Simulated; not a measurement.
# PdTe2 (Te2Pd-type): one cell under locks on the spin, part 2 of 2

What does it cost to force the spins of PdTe2 (Te2Pd-type) into other sizes and orders? Cell and atoms stay fixed.

DFT PBEsol without U, plane waves, PAW. The steps go on from the part before.

## Step 5: Total moment locked, 4.00 μB per cell

The COD entry's cell or inner coordinates are ideal or old and differ from later refinements, so a difference from it is no clean test against experiment.

input.yaml

```yaml
crystal:
  lattice:
    - [4.02799991, 0.0, 0.0]
    - [-2.01399995, 3.48835025, 0.0]
    - [0.0, 0.0, 5.11800006]
  atoms:
    - { symbol: Te, position: [0.3333333333, 0.6666666667, 0.25] }
    - { symbol: Te, position: [0.6666666667, 0.3333333333, 0.75] }
    - { symbol: Pd, position: [0.0, 0.0, 0.0], spin: 4.0 }
basis:
  ecutwfc: 420
  ecutrho_ratio: 4
kpoints:
  mp_grid: { grid: [6, 6, 4] }
hamiltonian:
  xc: pbesol
scf:
  occupations: { method: gaussian, width: 0.05 }
  lower_state_search: "off"
  max_iter: 150
output:
  forces: true
  stress: true
  eigenvalues: true
  populations: true
  hubbard: { sites: [{ site: 2, l: d }] }
magnetization:
  spin_polarized: true
  initial_magnetization: 4.0
  spin_locking: { lock_magnetization: hard }
```

The lock stays on to the end, so the result is a constrained state.

Started as:

```
> dft run input.yaml --threads 2 --pin off --max-ram 3072MiB --backend cpu --events-out ev --progress --plain --runs-dir out
```

The program printed, shortened:

```text
Warning: output.stress: scf.convergence.dr2_threshold = 1e-7 eV (the SCF's general default) is looser than the 3e-10 eV advised for a printed stress (1e-10 eV for each atom of the cell: 3). What an SCF threshold leaves in a stress goes as its square root, and in the free energy as the [...]
Warning: RAYON_NUM_THREADS=2 ignored (pool sized by the plan → 2); use --threads N
[...]
Pseudopotentials: kind: paw
Pseudopotential: Te, paw, valence charge 16, recommended cutoff 420 eV (normal), Te.paw
Pseudopotential: Pd, paw, valence charge 18, recommended cutoff 420 eV (normal), Pd.paw
Functional definition: PBEsol
[...]
Crystal: 3 atoms, lattice volume = 71.913 Å³
Basis set: ecut = 420 eV, 1409 PW (Γ), exchange–correlation on 54×54×72 points (8 copies of the dense FFT grid, shifted against one another)
Bands: 33, of which v1, the nominal top of the filled ones, is band 25 counted from 1 (24 counted from 0)
Symmetry: 12 space group operations
Space group: P-3m1 (ITA 164), of the structure as read, at distance tolerance 4.2e-5 Å
[...]
Fermi energy:    13.142484 (↑ 15.422825, ↓ 11.134831) eV
[...]
--- Forces (eV/Å), atoms counted from 1 ---
  atom   1  Te     0.00000000    -0.00000000     1.38886094
  atom   2  Te    -0.00000000     0.00000000    -1.38886094
  atom   3  Pd    -0.00000000     0.00000000     0.00000000
[...]
--- Stress (GPa, compression-positive) ---
       16.124085      -0.000000       0.000000
       -0.000000      16.124085      -0.000000
        0.000000      -0.000000      19.109297
  P = ⅓ Tr σ = 17.1192 GPa (171.192 kbar)
--- Band table (eV; the first three rows and the last of 48) ---
[...]
--- Löwdin populations: 3 sites ---
  site symbol       q [e]    m [muB]
     0     Te     16.2298     1.5717
     1     Te     16.2298     1.5717
     2     Pd     17.1902     0.7226
  spilling = 0.007002 (of n_electrons = 50.000000)
--- Occupation matrices: 1 shell (Löwdin-built; ε = 2.00e-2, provisional) ---
  Pd2 d_4D: site group D3d (-3m)
  Pd2 d_4D up     Tr n = 4.9580  λ = 0.988 0.988 0.994 0.994 0.995  [5× z2 0.20 Eg(0.80)]
  Pd2 d_4D dn     Tr n = 4.2413  λ = 0.758 0.758 0.903 0.911 0.911  [2× xz 0.27 Eg(1.00) | 3× z2 0.33 Eg(0.67)]
  Tr n, λ and their labels are of the run-group-symmetrised matrices; stabiliser: 12 of 24 elements of G0×{1,Θ} (closed), max defect 4.5e-15 at τ = 4.2e-3
```

It took 4.6 s on 2 threads of Arm Neoverse V1, shared host; peak memory 0.4 GiB.

Result: no gap, pressure 17.1 GPa, moments in spheres Te 0.76; Pd 0.93 μB, largest force component 1.39 eV/Å, 12 symmetry operations imposed.

The shells' filling, with natural orbitals sorted by occupation:

```tsv
shell	channel	electrons	over 0.8	0.2 to 0.8	under 0.2
Pd 4d (atom 3)	up	4.96	5	0	0
Pd 4d (atom 3)	down	4.24	3	2	0
```

## Step 6: No spin polarisation

input.yaml: that of step 5 with these lines changed.

```diff
@@ -8,3 +8,3 @@
     - { symbol: Te, position: [0.6666666667, 0.3333333333, 0.75] }
-    - { symbol: Pd, position: [0.0, 0.0, 0.0], spin: 4.0 }
+    - { symbol: Pd, position: [0.0, 0.0, 0.0] }
 basis:
@@ -26,5 +26 @@
   hubbard: { sites: [{ site: 2, l: d }] }
-magnetization:
-  spin_polarized: true
-  initial_magnetization: 4.0
-  spin_locking: { lock_magnetization: hard }
```

Started as:

```
> dft run input.yaml --threads 2 --pin off --max-ram 3072MiB --backend cpu --events-out ev --progress --plain --runs-dir out
```

The program printed, shortened:

```text
Warning: RAYON_NUM_THREADS=2 ignored (pool sized by the plan → 2); use --threads N
[...]
[... 4 set-up lines as earlier in the session ...]
[...]
Crystal: 3 atoms, lattice volume = 71.913 Å³
Basis set: ecut = 420 eV, 1409 PW (Γ), exchange–correlation on 54×54×72 points (8 copies of the dense FFT grid, shifted against one another)
Bands: 30, of which v1, the nominal top of the filled ones, is band 25 counted from 1 (24 counted from 0)
[... 2 set-up lines as earlier in the session ...]
k-points: 24 of 144
[...]
SCF iter   1: F=—  HF=-20710.714696 eV  |F-HF|=—  |Δ(HF+E_count)|=         —  Δρ=7.10e-3  dr2=4.54e-2  ethr=1.77e-3  ⟨swp⟩=6.4  Hψ=3143  notcnv=0
[...]
Fermi energy:    13.188315 eV
[...]
--- Forces (eV/Å), atoms counted from 1 ---
  atom   1  Te     0.00000000    -0.00000000     0.79960470
  atom   2  Te    -0.00000000     0.00000000    -0.79960470
  atom   3  Pd     0.00000000    -0.00000000     0.00000000
[...]
--- Stress (GPa, compression-positive) ---
        3.218289       0.000000       0.000000
        0.000000       3.218289      -0.000000
        0.000000      -0.000000       2.361770
  P = ⅓ Tr σ = 2.9328 GPa (29.328 kbar)
--- Band table (eV; the first three rows and the last of 24) ---
[...]
--- Löwdin populations: 3 sites ---
  site symbol       q [e]
     0     Te     16.2317
     1     Te     16.2317
     2     Pd     17.2116
  spilling = 0.006502 (of n_electrons = 50.000000)
--- Occupation matrices: 1 shell (Löwdin-built; ε = 2.00e-2, provisional) ---
  Pd2 d_4D: site group D3d (-3m)
  Pd2 d_4D -      Tr n = 4.6083  λ = 0.830 0.830 0.981 0.983 0.983  [2× xz 0.30 Eg(1.00) | 3× z2 0.33 Eg(0.67)]
  Tr n, λ and their labels are of the run-group-symmetrised matrices; stabiliser: 24 of 24 elements of G0×{1,Θ} (closed), max defect 4.6e-15 at τ = 4.2e-3
```

Run time: 1.9 s. Hardware: 2 threads of Arm Neoverse V1, shared host; peak memory 0.36 GiB.

It ends with no gap, pressure 2.9 GPa, no moment over 0.05 μB in any sphere, largest force component 0.80 eV/Å, 12 symmetry operations imposed.

The shells' filling, with natural orbitals sorted by occupation:

```tsv
shell	channel	electrons	over 0.8	0.2 to 0.8	under 0.2
Pd 4d (atom 3)	each spin	4.61	5	0	0
```

## Step 7: Total moment locked, 3.60 μB per cell

input.yaml: that of step 6 with these lines changed.

```diff
@@ -8,3 +8,3 @@
     - { symbol: Te, position: [0.6666666667, 0.3333333333, 0.75] }
-    - { symbol: Pd, position: [0.0, 0.0, 0.0] }
+    - { symbol: Pd, position: [0.0, 0.0, 0.0], spin: 3.6 }
 basis:
@@ -26 +26,5 @@
   hubbard: { sites: [{ site: 2, l: d }] }
+magnetization:
+  spin_polarized: true
+  initial_magnetization: 3.6
+  spin_locking: { lock_magnetization: hard }
```

The lock stays on to the end, so the result is a constrained state.

Started as:

```
> dft run input.yaml --threads 2 --pin off --max-ram 3072MiB --backend cpu --events-out ev --progress --plain --runs-dir out
```

The program printed, shortened:

```text
Warning: output.stress: scf.convergence.dr2_threshold = 1e-7 eV (the SCF's general default) is looser than the 3e-10 eV advised for a printed stress (1e-10 eV for each atom of the cell: 3). What an SCF threshold leaves in a stress goes as its square root, and in the free energy as the [...]
Warning: RAYON_NUM_THREADS=2 ignored (pool sized by the plan → 2); use --threads N
[...]
[... 4 set-up lines as earlier in the session ...]
[...]
Crystal: 3 atoms, lattice volume = 71.913 Å³
Basis set: ecut = 420 eV, 1409 PW (Γ), exchange–correlation on 54×54×72 points (8 copies of the dense FFT grid, shifted against one another)
Bands: 33, of which v1, the nominal top of the filled ones, is band 25 counted from 1 (24 counted from 0)
[... 2 set-up lines as earlier in the session ...]
[...]
Fermi energy:    12.949340 (↑ 14.712866, ↓ 11.185814) eV
[...]
--- Forces (eV/Å), atoms counted from 1 ---
  atom   1  Te     0.00000000    -0.00000000     1.38605676
  atom   2  Te    -0.00000000     0.00000000    -1.38605676
  atom   3  Pd    -0.00000000    -0.00000000     0.00000000
[...]
--- Stress (GPa, compression-positive) ---
       13.891920      -0.000000       0.000000
       -0.000000      13.891920      -0.000000
        0.000000      -0.000000      15.490608
  P = ⅓ Tr σ = 14.4248 GPa (144.248 kbar)
--- Band table (eV; the first three rows and the last of 48) ---
[...]
--- Löwdin populations: 3 sites ---
  site symbol       q [e]    m [muB]
     0     Te     16.2203     1.4175
     1     Te     16.2203     1.4175
     2     Pd     17.2106     0.6391
  spilling = 0.006975 (of n_electrons = 50.000000)
--- Occupation matrices: 1 shell (Löwdin-built; ε = 2.00e-2, provisional) ---
  Pd2 d_4D: site group D3d (-3m)
  Pd2 d_4D up     Tr n = 4.9264  λ = 0.974 0.974 0.992 0.992 0.994  [5× z2 0.20 Eg(0.80)]
  Pd2 d_4D dn     Tr n = 4.2927  λ = 0.761 0.761 0.924 0.924 0.924  [2× xz 0.28 Eg(1.00) | 3× z2 0.33 Eg(0.67)]
  Tr n, λ and their labels are of the run-group-symmetrised matrices; stabiliser: 12 of 24 elements of G0×{1,Θ} (closed), max defect 4.5e-15 at τ = 4.2e-3
```

Wall time 5 s (2 threads of Arm Neoverse V1, shared host); peak memory 0.4 GiB.

It ends with no gap, pressure 14.4 GPa, moments in spheres Te 0.68; Pd 0.83 μB, largest force component 1.39 eV/Å, 12 symmetry operations imposed.

How the shells are filled (orbitals counted by the eigenvalues of the occupation matrices):

```tsv
shell	channel	electrons	over 0.8	0.2 to 0.8	under 0.2
Pd 4d (atom 3)	up	4.93	5	0	0
Pd 4d (atom 3)	down	4.29	3	2	0
```

## Step 8: All runs side by side

The summary covers parts 1 to 2.

Energies count from the lowest free state and have the smearing extrapolated to zero; for held moments they are taken at the target, with the constraint's term.

| start | energy (meV/atom) | gap (eV) | pressure (GPa) | largest moment (μB) | SCF cycles | time |
| --- | --- | --- | --- | --- | --- | --- |
| no spin polarisation | 0.0 | metal | 2.9 | 0.00 | 6 | 1.9 s |
| ferromagnetic start, free, default search | 0.0 | metal | 2.9 | 0.00 | 15 | 5.6 s |
| ferromagnetic start, free, symmetry kept, no search | 0.0 | metal | 2.9 | 0.00 | 15 | 5.9 s |
| total moment locked, 3.60 μB per cell [held] | 1155.4 | metal | 14.4 | 0.83 | 11 | 5 s |
| total moment locked, 4.00 μB per cell [held] | 1401.2 | metal | 17.1 | 0.93 | 10 | 4.6 s |
| site moments held (series factor 0.8; the input gives the size) [held] | 4144.7 | metal | 19.6 | 3.20 | 39 | 13 s |

The 2 free runs end within about 1 meV/atom of each other. The run with the program's default settings reaches the lowest one found. Spin polarisation gains nothing here. The cheapest of the held states, «total moment locked, 3.60 μB per cell», lies +1155 meV/atom from the lowest free state; part of that can come from another filling of the orbitals. The lowest state found need not be the ground state, and the geometry wasn't relaxed for any of them.
